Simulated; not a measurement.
**BaPtSi3**

Method: PBE with spin–orbit coupling; two-component spinors; PAW, 420 eV, 10×10×10 k-mesh, Gaussian smearing of 0.05 eV. The datasets are the program's generated set soft_2.

```
Ba Pt Si
1.0
    -2.21837    2.21837    5.03691
     2.21837   -2.21837    5.03691
     2.21837    2.21837   -5.03691
Ba Pt Si
1 1 3
Direct
  0.60089 0.60089 0.00000
  0.24921 0.24921 0.00000
  0.99454 0.99454 0.00000
  0.35708 0.85708 0.50000
  0.85708 0.35708 0.50000
```

The chain of runs began from a structure of the Materials Project database, expanded in volume; all values here are this work's own. Such entries can be computed or ordered models and not known phases.

Cell and atoms are those of this level's equilibrium.

The cell has space group I4mm (read at 0.01 Å). In it the stress is 0.04, 0.04, 0.03, 0.00, 0.00, 0.00 GPa and the largest force component 0.006 eV/Å. Each change below starts from this cell, without further relaxation. Stress is in GPa, positive in compression, in the order xx, yy, zz, yz, xz, xy; energies are counted from the cell above and are free energies with the smearing's entropy, which match forces and stress in a metal.

What happens when atom 4 (Si) is moved by 0.20 Å along x?

The energy changes by 170.1 meV per cell, and the force on it along the shift is -1.778 eV/Å (−F/u = 8.89 eV/Å²). Stress: 2.15, 0.26, 0.98, 0.00, -1.46, 0.00.
```tsv
atom	Fx (eV/Å)	Fy	Fz
Ba1	0.205	0.000	0.069
Pt2	1.296	0.000	-0.385
Si3	0.143	0.000	-0.061
Si4	-1.778	0.000	0.337
Si5	0.134	0.000	0.040
```

What stress follows from an engineering strain of 2 % in zz, atoms carried along?

-1.06, -1.06, -2.99, 0.00, 0.00, 0.00 GPa; the energy changes by 18.8 meV per cell.
| atom | Fx (eV/Å) | Fy | Fz |
| --- | --- | --- | --- |
| Ba1 | 0.000 | 0.000 | -0.052 |
| Pt2 | 0.000 | 0.000 | 0.085 |
| Si3 | 0.000 | 0.000 | -0.017 |
| Si4 | 0.000 | 0.000 | -0.008 |
| Si5 | 0.000 | 0.000 | -0.008 |
The change of the stress over the strain gives a clamped-atom stiffness of about 151 GPa for this component, a secant value that lies under the elastic constant in tension and over it in compression, by several per cent for each per cent of strain.
In a harmonic crystal the energy would rise by V(½Cε² − σ₀ε), with σ₀ the stress of the unstrained cell, = 18.3 meV, which matches.

The restoring force on the displaced Si4 is balanced mainly by Pt, which takes up 1.296 of the 1.778 eV/Å. The geometry explains this: Si4 sits between two Pt images along x, so the shift shortens one Pt–Si contact and lengthens the other, while its nearest Si3 neighbours lie in the perpendicular plane and are mostly sheared. The stiff response therefore suggests strong Pt–Si bonding, probably Pt d–Si p covalency, with Ba more weakly coupled. Repulsion in the shortened contact outweighs the pull of the stretched one, pushing Si4 up and Pt down. The energy lies slightly below the harmonic estimate from the final force, so the well stiffens with amplitude.

Under axial strain, forces remain along z because the polar structure does not fix the atomic heights by symmetry. Letting the atoms relax would lower the axial stiffness. The restoring force for this one displacement does not establish dynamical stability, which depends on coupled modes throughout the Brillouin zone.

Timing: 3 timed runs behind this (inputs of 5 atoms) took 45 s to 4 min of wall time each, on 4 threads of Arm Neoverse V2. Launch command: `dft run input.yaml --threads 4 --pin off --max-ram 7168MiB --backend cpu --events-out ev --progress --plain --runs-dir out`. The hosts were shared, and the program was a development build.
